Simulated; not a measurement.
SnAs

**What was measured.** “SnAs: a 4K weak type-II superconductor with non-trivial band topology”, 2021, arxiv:2109.10527 reports, for a powder of SnAs: lattice constant a 5.721 ± 0.001 Å.

Level of theory: DFT, PBE, scalar-relativistic, no spin polarisation; plane waves to 420 eV with PAW datasets, 10×10×10 k-mesh, Gaussian smearing of 0.05 eV. The datasets are the program's generated set soft_2.

```cif
data_structure
_symmetry_space_group_name_H-M 'P 1'
_symmetry_Int_Tables_number 1
_cell_length_a 4.1044
_cell_length_b 4.1044
_cell_length_c 4.1044
_cell_angle_alpha 60.000
_cell_angle_beta 60.000
_cell_angle_gamma 60.000
_cell_volume 48.89
loop_
_atom_site_label
_atom_site_type_symbol
_atom_site_fract_x
_atom_site_fract_y
_atom_site_fract_z
_atom_site_occupancy
Sn1 Sn 0.00000 0.00000 0.00000 1
As1 As 0.50000 0.50000 0.50000 1
```

The chain of runs began from a cell as deposited in COD, expanded in volume. Of that entry: the entry's cell lengths or inner coordinates differ somewhat from later room-temperature determinations.

The cell above was scaled in volume, its shape and atoms being fixed by the lattice's symmetry. Energies are counted from the cell above.

The cell is relaxed to zero pressure at this level.

| V (Å³/atom) | ΔE (meV/atom) | P from the stress (GPa) |
| --- | --- | --- |
| 23.469 | 8.50 | 2.89 |
| 23.958 | 2.05 | 1.37 |
| 24.447 | 0.00 | 0.01 |
| 24.936 | 1.86 | -1.20 |
| 25.424 | 7.18 | -2.27 |

Do the energies and the pressures agree? Compare −ΔE/ΔV between neighbouring points (1 meV/Å³ = 0.1602 GPa) with the mean of their pressures.

```json
{"interval (Å³/atom)": "23.47 to 23.96", "−ΔE/ΔV (GPa)": "2.1", "mean P (GPa)": "2.1"}
{"interval (Å³/atom)": "23.96 to 24.45", "−ΔE/ΔV (GPa)": "0.7", "mean P (GPa)": "0.7"}
{"interval (Å³/atom)": "24.45 to 24.94", "−ΔE/ΔV (GPa)": "-0.6", "mean P (GPa)": "-0.6"}
{"interval (Å³/atom)": "24.94 to 25.42", "−ΔE/ΔV (GPa)": "-1.7", "mean P (GPa)": "-1.7"}
```
They differ by 0.02 GPa at most.

What do the two routes give for V0, B0 and B0′?

A third-order Birch–Murnaghan fit of the energies: V0 = 24.45 Å³/atom, B0 = 64 GPa, B0′ = 4.9. A polynomial of P in ln V, with B = −dP/d ln V at P = 0: V0 = 24.45 Å³/atom, B0 = 64 GPa, B0′ = 4.9.

B0·V0 = 63.9 GPa × 24.45 Å³ = 9.75 eV/atom sets the scale: near the minimum ΔE ≈ ½ B0 V0 x², with x = V/V0 − 1, and a pressure of 0.6 GPa squeezes the volume by about 1 %. At the ends of the curve: x = −4.0 % predicts 7.8 meV/atom and the run gives 8.5; x = +4.0 % predicts 7.8 meV/atom and the run gives 7.2. The lopsidedness is anharmonic: atoms resist being pushed together more than being pulled apart.

**Against experiment.** Measured lattice constant a of SnAs: 5.721 Å (powder; “SnAs: a 4K weak type-II superconductor with non-trivial band topology”, 2021, arxiv:2109.10527). This calculation gives 5.805 Å (+1.5 %). 3 values of this kind are on record (5.721 to 5.72513 Å); this one was drawn at random among those near their median, those with a stated uncertainty first. The calculation is for a static lattice, without zero-point motion or thermal expansion.

The cell is a metal with an odd number of electrons, and spin polarisation wasn't tried.

Timing: 5 of the runs behind this (PBE single point; inputs of 2 atoms) took 0.61 to 3.9 s of wall time each (median 0.63 s), on 4 threads of Arm Neoverse V2. Launch command: `dft run input.yaml --threads 4 --pin off --max-ram 7168MiB --backend cpu --events-out ev --progress --plain --runs-dir out`. The hosts were shared, and the program was a development build.
